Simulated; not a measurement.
MnAu (P4/mmm); spiral at 0.333 of the way from Γ to Z.

```yaml
crystal:
  lattice:
    - [3.18872, 0.00000, 0.00000]
    - [0.00000, 3.18872, 0.00000]
    - [0.00000, 0.00000, 3.30986]
  atoms:
    - { symbol: Mn, position: [0.50000, 0.50000, 0.50000] }
    - { symbol: Au, position: [0.00000, 0.00000, 0.00000] }
```

Geometry: a structure from the Materials Project; nothing is relaxed.

Settings: PBE, 12×12×12 k mesh, Fermi–Dirac smearing of 0.03 eV, spiral q = (0.0000, 0.0000, 0.1667). LAPW is all-electron LAPW. Site moments are integrated in spheres about the atoms. Start moments (μB): Mn1 4.

Iteration by iteration:

```csv
iteration,Harris–Foulkes energy less the last (meV),density residual (eV),∫|m| (μB)
1,-1441.479,3.0e+00,3.8059
2,-571.204,4.3e-01,4.1249
3,19.877,1.6e-02,4.2636
4,3.177,1.2e-02,4.3031
5,0.780,2.9e-03,4.3221
6,0.810,2.5e-03,4.3220
7,0.569,1.5e-03,4.3252
8,0.173,8.7e-04,4.3276
9,-0.002,1.1e-04,4.3318
10,-0.001,2.8e-05,4.3322
11,0.000,4.9e-07,4.3318
12,0.000,2.6e-07,4.3318
13,0.000,1.5e-07,4.3317
14,0.000,8.1e-09,4.3318
```

Site moments (μB): Mn1 4.05, Au2 0.07. Cell moment 4.12 μB in the turning frame.

The runs typed with the search for lower states off end where their start leads. Spin–orbit coupling is left out although heavy atoms are present. The magnetic state is the one that this cell and start allow. It needn't be the compound's measured order, which may need a larger cell or be absent.

Time and hardware: the run behind this (2 atoms in its input) took 6.4 min (wall time) on 2 threads of Arm Neoverse V2, with a peak memory of 1.9 GiB. Command: `dft run input.yaml --threads 2 --pin off --max-ram 5120MiB --backend cpu --events-out ev --progress --plain --runs-dir out`. The host was shared with other jobs. The program was a development build.
